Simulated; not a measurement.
# Structures of GeS: which is lowest?

Plane-wave DFT with scalar-relativistic PAW potentials, cutoff 420 eV, Γ-centred meshes chosen by cell and gap, Gaussian smearing with energies taken to zero width. Every cell was relaxed (cell and atoms) in a run of its own, within the symmetry of its start. Functional: PBE+D3(BJ).

Relaxed structures (starts from databases or built by putting these elements on another compound's sites):
A. Cmcm, 4 atoms in the computed cell, a = 3.832 Å, b = 10.615 Å, c = 3.820 Å; sites (symmetry × multiplicity) Ge m2m × 4, S m2m × 4; start: database
B. Pnma, 8 atoms in the computed cell, a = 10.656 Å, b = 3.679 Å, c = 4.358 Å; sites (symmetry × multiplicity) Ge .m. × 4, S .m. × 4; start: database

Task: Rank them by energy. Could pressure change the order?

Result:
| structure | group | E − E(lowest) (meV/atom) | V (Å³/atom) | gap on mesh (eV) |
| --- | --- | --- | --- | --- |
| B | Pnma | 0.0 | 21.36 | 1.24 |
| A | Cmcm | 54 | 19.42 | 0.35 |

B is lowest, 54 meV/atom under A. A is denser by 1.94 Å³/atom, so pressure favours it: ΔE/ΔV, with ΔE in eV and 1 eV/Å³ = 160.2 GPa, gives about 4.5 GPa for equal enthalpy if both cells were rigid, a rough figure since the two compress differently. Other structures may lie lower than all of these, and vibrations aren't counted.

An atom lies near a switch of its D3 coefficient C6 between reference coordination numbers, so the dispersion energy changes steeply there and can make or shift the minimum.

Time and hardware: of two timed runs behind this (PBE+D3(BJ) cell relaxation; inputs of 4 to 8 atoms), the shorter took 42 s of wall time and the longer 2.4 min, on 2 to 4 threads of Arm Neoverse V1. Launch command of the longer: `dft run input.yaml --threads 2 --pin off --max-ram 5120MiB --backend cpu --events-out ev --progress --plain --runs-dir out`. The hosts were shared, and the program was a development build.
